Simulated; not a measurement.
Crystal: CsH.

```xyz
2
Lattice="0.0000 3.1880 3.1880 3.1880 0.0000 3.1880 3.1880 3.1880 0.0000" Properties=species:S:1:pos:R:3 pbc="T T T"
Cs    0.0000    0.0000    0.0000
H     3.1880    3.1880    3.1880
```

| Item | Value |
| --- | --- |
| Program | unnamed code |
| Task | single point |
| Functional | PBE |
| Potentials or basis | built-in PAW |
| Cutoff | 420 eV (not typed: the program's choice for these potentials) |
| k mesh | 7 × 7 × 7 |
| Occupations | fermi-dirac, width 0.05 eV |
| Spin | no spin polarisation |

On this cell: pressure 0.3 GPa; largest force zero by symmetry; band gap on the k mesh 2.57 eV, direct.

The same run follows on a disturbed copy (atoms moved at random, drawn with an rms of 0.05 Å):

```
Cs H
1.0
     0.00000    3.18800    3.18800
     3.18800    0.00000    3.18800
     3.18800    3.18800    0.00000
Cs H
1 1
Direct
  0.00209 0.00962 0.00221
  0.50240 0.49244 0.50701
```

Problem. What changes?

Solution. The energy moves by +0.6 meV/atom; pressure 0.3 GPa; largest force 0.035 eV/Å; band gap on the k mesh 2.57 eV, direct.

Forces in eV/Å, atoms in the order of the input:
```
Cs  -0.020  0.008 -0.027
H    0.020 -0.008  0.027
```

Caveats: odd divisions of the mesh miss points on the zone boundary, where band edges often lie, so the gap on the mesh can be too wide; spin-orbit coupling is left out, which moves the levels of the heavy elements.

A k mesh can miss the band edges.

Timing: of two timed runs behind this (PBE single point; inputs of 2 atoms), the shorter needed 0.76 s of wall time and the longer 5.2 s, on 2 threads of Arm Neoverse V1. Launch command: `dft run input.yaml --threads 2 --pin off --max-ram 5120MiB --backend cpu --events-out ev --progress --plain --runs-dir out`. The hosts were shared, so the times are rough. The program was a development build.
